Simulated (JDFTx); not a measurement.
# SiRu under changes of volume

One of the cells (12.399 Å³/atom); the others are scaled copies at fixed shape and fractional positions:

```
CELL_PARAMETERS angstrom
2.91612 0.00000 0.00000
0.00000 2.91612 0.00000
0.00000 0.00000 2.91612
ATOMIC_POSITIONS crystal
Ru 0.00000 0.00000 0.00000
Si 0.50000 0.50000 0.50000
```

The cell comes from a database or a generator and needn't be the stable form of this composition.

```yaml
Program: JDFTx 1.7.0 (patched build)
Functional: PBE
Potentials_or_basis: PseudoDojo-SR-PBE-0.5-standard
Cutoff: 1143 eV
Density_cutoff: 4572 eV
k_mesh: 9 × 9 × 9
Occupations: fermi-dirac, width 0.05 eV
Spin: no spin polarisation
```

```tsv
volume (Å³/atom)	energy over the lowest point (meV/atom)	pressure (GPa)
11.655	77.37	26.1
11.903	42.70	18.7
12.151	18.90	12.0
12.399	?	?
12.647	0.00	0.6
12.895	2.90	-4.3
13.143	12.91	-8.6
```

Problem. What does the run at 12.399 Å³/atom give?

Solution. Energy over the lowest point 5.04 meV/atom; pressure 6.0 GPa.

Worked out: A Birch-Murnaghan fit of order 3 (a polynomial in V^(-2/3)) to the other rows has its minimum at 12.68 Å³/atom with B0 = V·E''(V) = 259 GPa and B' = 4.5. It gives 5.04 meV/atom at 12.399 Å³/atom, against the run's 5.04, and -dE/dV = 6.0 GPa, against 6.0.

Energies are extrapolated to zero smearing.

Time and hardware: 7 timed runs behind this (PBE equation of state; inputs of 2 atoms) took 23 to 39 s of wall time each (median 36 s), on one thread of Arm Neoverse V2. Launch command: `jdftx -c 1 -i SiRu.in -o SiRu.out`. The hosts were shared with other jobs.
